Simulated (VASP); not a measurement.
## NiPt in VASP: convergence with k mesh

Input of the first run (k mesh 2 × 2 × 2); the others differ in this setting and in those tied to it:

File INCAR:

```
SYSTEM = NiPt
  PREC = Accurate
  ENCUT = 520
  EDIFF = 1E-6
  ISMEAR = 1
  SIGMA = 0.1
  LREAL = .FALSE.
  LASPH = .TRUE.
  NELM = 150
  ALGO = Normal
  ISIF = 2
  LWAVE = .FALSE.
  LCHARG = .FALSE.
  ISPIN = 2
  MAGMOM = 0 1
  LORBIT = 11
  LMAXMIX = 4
  GGA = PE
```

Contents of KPOINTS:

```
regular mesh
0
G
  2 2 2
  0 0 0
```

File POSCAR:

```
NiPt
1.0
    2.7099397941      0.0000000000      0.0000000000
    0.0000000000      2.7099397941      0.0000000000
    0.0000000000      0.0000000000      3.5783200000
Pt Ni
1 1
Direct
    0.0000000000      0.0000000000      0.0000000000
    0.5000000000      0.5000000000      0.5000000000
```

Potentials or basis: VASP PAW PBE potentials, release 64 (Pt, Ni).

Run with:

```bash
$ cat potpaw_PBE.64/Pt/POTCAR potpaw_PBE.64/Ni/POTCAR > POTCAR
$ mpirun -np 1 vasp_std > vasp.out
```

The cell comes from a database or a generator and needn't be the stable form of this composition.

Hardware: 1 thread of AMD EPYC 9R45 (Zen 5), with other jobs on the host.

Problem. The values tried are 2 × 2 × 2, 3 × 3 × 3, 4 × 4 × 3, 6 × 6 × 4, 7 × 7 × 6, 9 × 9 × 7, 11 × 11 × 8, 13 × 13 × 10, 16 × 16 × 12, loosest first. From which on does the largest site moment stay within 0.02 μB of the tightest run that finished?

Solution. From 11 × 11 × 8 on.

```tsv
k mesh	energy less the tightest run, at zero smearing (meV/atom)	pressure (GPa)	largest site moment (μB)	SCF cycles	CPU time (s)	peak memory (GiB)
2 × 2 × 2	1190.25	18.20	0.92	20	7.3	0.11
3 × 3 × 3	44.43	3.78	0.26	15	5.5	0.1
4 × 4 × 3	-63.80	2.32	0.48	19	9.9	0.11
6 × 6 × 4	-11.16	3.95	0.74	15	15	0.12
7 × 7 × 6	6.31	3.99	0.67	15	18	0.12
9 × 9 × 7	-6.14	3.99	0.65	14	25	0.14
11 × 11 × 8	-0.61	4.24	0.70	14	43	0.16
13 × 13 × 10	-0.51	4.25	0.72	15	72	0.2
16 × 16 × 12	0.00	4.34	0.71	15	130	0.28
```

Against the tightest run, the energy stays within 1 meV/atom from 11 × 11 × 8 on; the pressure stays within 0.1 GPa from 13 × 13 × 10 on. Meshes of other sizes hit other points, so gaps and Fermi surfaces needn't settle smoothly. The tightest run that finished is the yardstick and may itself not be fully converged.

The run has no spin-orbit coupling, so splittings on Pt are missing.
